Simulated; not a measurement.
An input for the program (Te2Au):

The input input.yaml:

```yaml
crystal:
  lattice:
    - [3.59735, -2.2073, 0.0]
    - [3.59735, 2.2073, 0.0]
    - [-0.0033627501, 0.0, 5.0702988849]
  atoms:
    - { symbol: Au, position: [0.0, 0.0, 0.0] }
    - { symbol: Te, position: [0.31065, 0.31065, 0.71167] }
    - { symbol: Te, position: [0.68935, 0.68935, 0.28833] }
hamiltonian:
  xc: pbe
  pseudopotentials: { kind: paw }
kpoints:
  mp_grid: { grid: [7, 7, 5] }
scf:
  occupations: { method: fermi_dirac, width: 0.05 }
output:
  eigenvalues: true
dielectric:
  method: response
```

Potentials or basis: built-in PAW.

Launch:

```sh
$ dft run input.yaml --threads 2 --pin off --max-ram 5632MiB --backend cpu --events-out ev --progress --plain --runs-dir out
```

Task: Does this run start?

Result: The run stopped without a result. It printed:

Output:

```text
Error: inconsistent input (total_charge, dielectric): the neutral cell has an odd electron count (51.000), which no filling of whole bands holds here — the response to a homogeneous field is an insulator's; give the cell's own charge, if that leaves an even count, or lock an odd total moment (magnetization.spin_polarized: true, magnetization.spin_locking.lock_magnetization: hard, an odd magnetization.initial_magnetization), or remove dielectric
```

Time and hardware: the run behind this (3 atoms in its input) lasted 0.04 s of wall time on 2 threads of AMD EPYC 9R45 (Zen 5), with a peak memory of 0.11 GiB. The host was shared with other jobs. The program was a development build.
